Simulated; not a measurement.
**Notes on BaIF**

```yaml
crystal:
  lattice:
    - [4.72143, 0.00000, 0.00000]
    - [0.00000, 4.72143, 0.00000]
    - [0.00000, 0.00000, 8.07737]
  atoms:
    - { symbol: Ba, position: [0.25000, 0.25000, 0.17040] }
    - { symbol: Ba, position: [0.75000, 0.75000, 0.82960] }
    - { symbol: I, position: [0.25000, 0.25000, 0.65220] }
    - { symbol: I, position: [0.75000, 0.75000, 0.34780] }
    - { symbol: F, position: [0.75000, 0.25000, 0.00000] }
    - { symbol: F, position: [0.25000, 0.75000, 0.00000] }
```

The numbers come from plane-wave PAW DFT: PBE, no spin polarisation, 420 eV, 6×6×3 Γ-centred k points, fermi-dirac occupations (width 0.1 eV). Nothing was relaxed.

Task: Is it stable against the elements?

Result: -2.90 eV an atom against the elements' usual phases (free molecules for gases, crystals otherwise, with no correction for O₂ or N₂), so it is bound against them; other compounds may still compete. Relaxing would lower it.

Task: Which atom feels the largest force, and which way?

Result: The largest is on Ba1 (and as large on other atoms): 0.10 eV/Å, components (0.00, 0.00, -0.10). It makes 60° with the line to a nearest neighbour, F5 at 2.73 Å.

Task: Is the cell too large or too small?

Result: The pressure is -0.3 GPa (compression positive), so with the atoms held at these fractions the cell is close to zero pressure.

Task: Metal or insulator? Give the gap.

Result: The gap is 4.03 eV, direct at the points sampled. A semilocal functional usually gives too small a gap.

Task: How is the charge shared?

Result: Bader charges in e: Ba +1.59, I -0.74, F -0.85. In the mean Ba gives up most and F takes most.

Origin: a database entry at a rescaled volume. Caveats: no spin-orbit coupling, which can shift this gap by tenths of an eV.

Cost: the run behind this (6 atoms in its input) took 32 s of wall time on one thread (processor not recorded). The program was a development build.
